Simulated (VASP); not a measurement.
The system is SiO2.

```
Si O
1.0
     5.06052    0.00000    0.00000
    -2.53026    4.38254    0.00000
     0.00000    0.00000    5.54135
Si O
3 6
Direct
  0.50000 0.00000 0.00000
  0.50000 0.50000 0.66667
  0.00000 0.50000 0.33333
  0.20861 0.79139 0.16667
  0.20861 0.41721 0.50000
  0.41721 0.20861 0.83333
  0.79139 0.20861 0.16667
  0.79139 0.58279 0.50000
  0.58279 0.79139 0.83333
```

The cell comes from a database or a generator and needn't be the stable form of this composition.

| Item | Value |
| --- | --- |
| Program | VASP 6.6.1 |
| Task | relaxation of cell and atoms |
| Functional | AM05 |
| Potentials or basis | VASP PAW PBE potentials, release 64 (Si, O) |
| Cutoff | 600 eV |
| k mesh | 5 × 5 × 4 |
| Occupations | fermi-dirac, width 0.05 eV |
| Spin | no spin polarisation |

At the start: pressure 3.2 GPa; volume 13.66 Å³/atom.

Question: Where does the relaxation end?

Answer: Over 6 steps the energy falls by 2.3 meV/atom and the volume is 13.89 Å³/atom (+1.7 %); space group P6_422 (No. 181, to 0.05 Å).

Step by step:
```csv
step,energy change (eV),largest force (eV/Å),pressure (GPa),volume (Å³)
1,0.0000,0.1363,3.15,122.90
2,0.0185,0.2195,-4.01,127.74
3,-0.0204,0.0176,0.01,124.90
4,-0.0204,0.0148,0.07,124.86
5,-0.0205,0.0094,0.06,124.89
6,-0.0205,0.0023,0.04,124.97
```

Final structure:
```
Si O
1.0
     5.08932    0.00000    0.00000
    -2.54466    4.40748    0.00000
     0.00000    0.00000    5.57134
Si O
3 6
Direct
  0.50000 0.00000 0.00000
  0.50000 0.50000 0.66667
  0.00000 0.50000 0.33333
  0.20855 0.79145 0.16667
  0.20855 0.41711 0.50000
  0.41711 0.20855 0.83333
  0.79145 0.20855 0.16667
  0.79145 0.58289 0.50000
  0.58289 0.79145 0.83333
```

Caveat: the PAW data sets were made with another functional, which shifts forces and pressure a little.

Run time: the AM05 cell relaxation behind this (9 atoms in its input) took 3.1 min (wall time) on one MPI rank of Intel Xeon Platinum 8488C (Sapphire Rapids). Launch command: `mpirun -np 1 vasp_std > vasp.out`. The host was shared with other jobs.
